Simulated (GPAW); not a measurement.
# SrNbO3 (Pm-3m) in GPAW: settings compared, part 2 of 2

GPAW 26.7.0. The steps go on from the part before.

## 3. Relaxation of cell and atoms, PBEsol+D4

run.py

```python
from ase import Atoms
from ase.calculators.mixing import SumCalculator
from ase.filters import FrechetCellFilter
from ase.io import write
from ase.optimize import BFGS
from dftd4.ase import DFTD4
from gpaw import GPAW, PW, setup_paths

setup_paths.insert(0, '.')

atoms = Atoms(['Nb', 'Sr', 'O', 'O', 'O'],
              cell=[[4.0696897567, 0.0, 0.0],
                    [0.0, 4.0696897567, 0.0],
                    [0.0, 0.0, 4.0696897567]],
              scaled_positions=[[0.0, 0.0, 0.0],
                                [0.5, 0.5, 0.5],
                                [0.5, 0.0, 0.0],
                                [0.0, 0.0, 0.5],
                                [0.0, 0.5, 0.0]],
              pbc=True)

calc = GPAW(mode=PW(800),
            xc='PBEsol',
            kpts={'size': (6, 6, 6), 'gamma': True},
            occupations={'name': 'fermi-dirac', 'width': 0.05},
            nbands=37,
            convergence={'density': 1e-05, 'forces': 0.0001},
            maxiter=150,
            txt='gpaw.txt')
atoms.calc = SumCalculator([calc, DFTD4(method='pbesol')])
opt = BFGS(FrechetCellFilter(atoms), trajectory='relax.traj', logfile='-')
done = opt.run(fmax=0.02, steps=60)
calc.write('gs.gpw')
write('result.traj', atoms)
print('Converged:', done)
print('Cell:', atoms.cell.cellpar().round(4))
print('Volume:', round(atoms.get_volume(), 4))
print(atoms.get_scaled_positions().round(5))
```

Potentials or basis: PAW data sets generated in the run's folder for this functional, pw.

Launch:

```
$ gpaw-setup -f PBEsol Nb O Sr
$ OMP_NUM_THREADS=1 python run.py
```

gpaw.txt:

```text
__  _  _
 | _ |_)|_||  |
 |__||  | ||/\| - 26.7.0

Input parameters:
  mode=PW(ecut=800.0),
  convergence={'density': 1e-05, 'forces': 0.0001},
  kpts=MonkhorstPack(size=(6, 6, 6), gamma=True),
  maxiter=150,
  nbands=37,
  occupations=Occupations(name='fermi-dirac', width=0.05),
  xc=XC(name='PBEsol')

Diagonalizing LCAO Hamiltonian
Converting LCAO to pw mode
   .---------.
  /|         |
 * |         |
 | |         |
 | |   Sr    |
 O .---------.
 |O         /
 Nb---O----*

Atoms  # Å, Bohr magnetons
|   | symbol |        x |        y |        z |    initial magnetic moments |
|---|--------|----------|----------|----------|-----------------------------|
| 0 |     Nb | 0.000000 | 0.000000 | 0.000000 | ( 0.0000,  0.0000,  0.0000) |
| 1 |     Sr | 2.034845 | 2.034845 | 2.034845 | ( 0.0000,  0.0000,  0.0000) |
| 2 |      O | 2.034845 | 0.000000 | 0.000000 | ( 0.0000,  0.0000,  0.0000) |
| 3 |      O | 0.000000 | 0.000000 | 2.034845 | ( 0.0000,  0.0000,  0.0000) |
| 4 |      O | 0.000000 | 2.034845 | 0.000000 | ( 0.0000,  0.0000,  0.0000) |

Unit cell  # Å
| periodic |        x |        y |        z |  lengths |    angles |
|----------|----------|----------|----------|----------|-----------|
|      yes | 4.069690 | 0.000000 | 0.000000 | 4.069690 | 90.000000 |
|      yes | 0.000000 | 4.069690 | 0.000000 | 4.069690 | 90.000000 |
|      yes | 0.000000 | 0.000000 | 4.069690 | 4.069690 | 90.000000 |
[... 920 lines left out ...]
|----------|-----------|-----------|-----------|----------|-----------|
|      yes |  3.999741 | -0.000000 |  0.000000 | 3.999741 | 90.000000 |
|      yes | -0.000000 |  3.999741 | -0.000000 | 3.999741 | 90.000000 |
|      yes |  0.000000 | -0.000000 |  3.999741 | 3.999741 | 90.000000 |

Number of symmetries: 48
Symmetry operations  # r_c * U_cc + t_c -> r_c
|    | kind |            matrix            |
|----|------|------------------------------|
|  0 |  E   |  1, 0, 0,  0, 1, 0,  0, 0, 1 |
|  1 |  σ   |  1, 0, 0,  0, 1, 0,  0, 0,-1 |
|  2 |  σ   |  1, 0, 0,  0, 0, 1,  0, 1, 0 |
|  3 |  C4  |  1, 0, 0,  0, 0, 1,  0,-1, 0 |
|  4 |  C4  |  1, 0, 0,  0, 0,-1,  0, 1, 0 |
|  5 |  σ   |  1, 0, 0,  0, 0,-1,  0,-1, 0 |
|  6 |  σ   |  1, 0, 0,  0,-1, 0,  0, 0, 1 |
|  7 |  C2  |  1, 0, 0,  0,-1, 0,  0, 0,-1 |
|  8 |  σ   |  0, 1, 0,  1, 0, 0,  0, 0, 1 |
[... 197 lines left out ...]
SCF iterations
|iter     | |      energy | eigst |  dens |force |
|---------|-|-------------|-------|-------|------|
|iter:   1| |  -43.974810 | -3.01 |       |      |
|iter:   2| |  -43.974434 | -5.42 | -2.60 |      |
|iter:   3| |  -43.973292c| -4.36 | -2.66 |      |
|iter:   4| |  -43.973321c| -5.98 | -3.42 |      |
|iter:   5| |  -43.973336c| -6.96 | -3.86 |      |
|iter:   6| |  -43.973340c| -7.73c| -4.18 |      |
|iter:   7| |  -43.973341c| -8.18c| -4.59 |      |
|iter:   8| |  -43.973341c| -9.49c| -5.77c|      |
|iter:   9| |  -43.973341c|-10.32c| -6.22c|-24.51c|

Converged in 9 steps
Energy contributions relative to reference atoms: (reference = -196395.098453)

Energy contributions:
  Kinetic:          37.207334
  Coulomb:         -42.775861
  Zero:             -0.035114
  External:          0.000000
  Xc:              -38.363478
  Entropy:          -0.012444
  Spinorbit:         0.000000
  ----------------------------
  Free energy:     -43.979563
  Extrapolated:    -43.973341
[... 28 lines left out ...]
No gap
No difference between direct/indirect transitions

Stress tensor  # eV/Ang^3
|         x |         y |         z |
|-----------|-----------|-----------|
| -0.009750 | -0.000000 |  0.000000 |
| -0.000000 | -0.009750 | -0.000000 |
|  0.000000 | -0.000000 | -0.009750 |

Forces  # eV/Ang
|        x |        y |        z |
|----------|----------|----------|
|  0.00000 |  0.00000 | -0.00000 |  # Nb   0
| -0.00000 |  0.00000 | -0.00000 |  # Sr   1
| -0.00000 | -0.00000 | -0.00000 |  # O    2
|  0.00000 |  0.00000 |  0.00000 |  # O    3
|  0.00000 |  0.00000 |  0.00000 |  # O    4

# Writing to gs.gpw (mode='')
```

stdout:

```text
Step          Energy          fmax
BFGS:    0      -44.471302        0.749761
BFGS:    1      -44.493739        0.662359
BFGS:    2      -44.568469        0.045297
BFGS:    3      -44.568950        0.002429
Converged: True
Cell: [ 3.9997  3.9997  3.9997 90.     90.     90.    ]
Volume: 63.9876
[[0.  0.  0. ]
 [0.5 0.5 0.5]
 [0.5 0.  0. ]
 [0.  0.  0.5]
 [0.  0.5 0. ]]
```

Wall time 4.1 min (1 thread of AMD EPYC 7R43 (Zen 3), shared host); peak memory 0.31 GiB.

Results:

```yaml
Free_energy: -44.5752 eV
Relaxed_volume: 12.80 Å³/atom
Relaxed_cell: a = 4.000 Å, b = 4.000 Å, c = 4.000 Å, α = 90.00°, β = 90.00°, γ = 90.00°
Space_group_after_relaxing_to_0.05_Å: Pm-3m (No. 221)
Energy_gained_by_relaxing: 19.5 meV/atom
Ionic_steps: 4
Pressure_after_relaxing: 0.0 GPa
Band_gap_on_the_k_mesh: none (metal or under the smearing width)
Dispersion_energy_per_atom: -0.119 eV
```

The path:
```csv
step,energy change (eV),largest force (eV/Å),pressure (GPa),volume (Å³)
1,0.0000,0.0000,-8.91,67.40
2,-0.0224,0.0000,-7.92,66.97
3,-0.0972,0.0000,0.57,63.79
4,-0.0976,0.0000,-0.03,63.99
```

Final structure:
```cif
data_structure
_symmetry_space_group_name_H-M 'P 1'
_symmetry_Int_Tables_number 1
_cell_length_a 3.9997
_cell_length_b 3.9997
_cell_length_c 3.9997
_cell_angle_alpha 90.000
_cell_angle_beta 90.000
_cell_angle_gamma 90.000
_cell_volume 63.99
loop_
_atom_site_label
_atom_site_type_symbol
_atom_site_fract_x
_atom_site_fract_y
_atom_site_fract_z
_atom_site_occupancy
Nb1 Nb 0.00000 0.00000 0.00000 1
Sr1 Sr 0.50000 0.50000 0.50000 1
O1 O 0.50000 0.00000 0.00000 1
O2 O 0.00000 0.00000 0.50000 1
O3 O 0.00000 0.50000 0.00000 1
```

Caveat: the real-space grid changes only in steps as the cell moves; an odd number of electrons without spin polarisation forces a metal; a magnetic or distorted state may lie lower; pairwise dispersion overbinds metals, which lowers pressure and volume.
